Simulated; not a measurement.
Nb2O5:

```
CELL_PARAMETERS angstrom
6.50374 -1.92941 0.00000
6.50374 1.92941 0.00000
-0.05884 0.00000 4.01819
ATOMIC_POSITIONS crystal
Nb 0.14652 0.14652 0.06806
Nb 0.85348 0.85348 0.93194
O 0.31490 0.31490 0.99457
O 0.68510 0.68510 0.00543
O 0.00000 0.00000 0.00000
O 0.14904 0.14904 0.51563
O 0.85096 0.85096 0.48437
```

The cell comes from a database or a generator and needn't be the stable form of this composition.

* Program: an electronic-structure code
* Task: relaxation of cell and atoms
* Functional: PBEsol
* Dispersion: D4
* Potentials or basis: built-in PAW
* Cutoff: 420 eV (not typed: the program's choice for these potentials)
* k mesh: 7 × 7 × 7
* Occupations: fermi-dirac, width 0.05 eV
* Spin: no spin polarisation

At the start: volume 14.41 Å³/atom.

Problem. Where does the relaxation end?

Solution. It ends after 9 steps and the volume is 13.79 Å³/atom (-4.3 %); space group C2/m (No. 12, to 0.05 Å).

The path:
| step | energy change (eV) | largest force (eV/Å) | volume (Å³) |
| --- | --- | --- | --- |
| 1 | 0.0000 | 0.6175 | 100.84 |
| 2 | -0.1185 | 0.1746 | 96.39 |
| 3 | -0.1185 | 0.0866 | 96.85 |
| 4 | -0.1191 | 0.1028 | 96.77 |
| 5 | -0.1202 | 0.0157 | 96.71 |
| 6 | -0.1203 | 0.0050 | 96.70 |
| 7 | -0.1075 | 0.0052 | 96.70 |
| 8 | -0.1082 | 0.0005 | 96.56 |
| 9 | -0.1076 | 0.0005 | 96.56 |

Final structure:
```cif
data_structure
_symmetry_space_group_name_H-M 'P 1'
_symmetry_Int_Tables_number 1
_cell_length_a 6.7008
_cell_length_b 6.7008
_cell_length_c 3.9442
_cell_angle_alpha 90.625
_cell_angle_beta 90.625
_cell_angle_gamma 33.041
_cell_volume 96.56
loop_
_atom_site_label
_atom_site_type_symbol
_atom_site_fract_x
_atom_site_fract_y
_atom_site_fract_z
_atom_site_occupancy
Nb1 Nb 0.14656 0.14656 0.06176 1
Nb2 Nb 0.85344 0.85344 0.93824 1
O1 O 0.31518 0.31518 0.99629 1
O2 O 0.68482 0.68482 0.00371 1
O3 O 0.00000 0.00000 0.00000 1
O4 O 0.14889 0.14889 0.51447 1
O5 O 0.85111 0.85111 0.48553 1
```

Caveat: the plane-wave basis is chosen anew once the cell has moved, so the energies of steps on either side of that aren't comparable; the pressure holds a Pulay correction of +0.6 GPa for the finite cutoff; the PAW data sets come from PBE, with cores solved anew for the run's functional, which leaves a small shift of forces and pressure.

A run of the PBEsol+D4 cell relaxation behind this (7 atoms in its input) needed 45 s of wall time on 4 threads of Arm Neoverse V2, with a peak memory of 0.61 GiB. The command was `dft run input.yaml --threads 4 --pin off --max-ram 11264MiB --backend cpu --events-out ev --progress --plain --runs-dir out`. The host was shared with other jobs. The program was a development build.
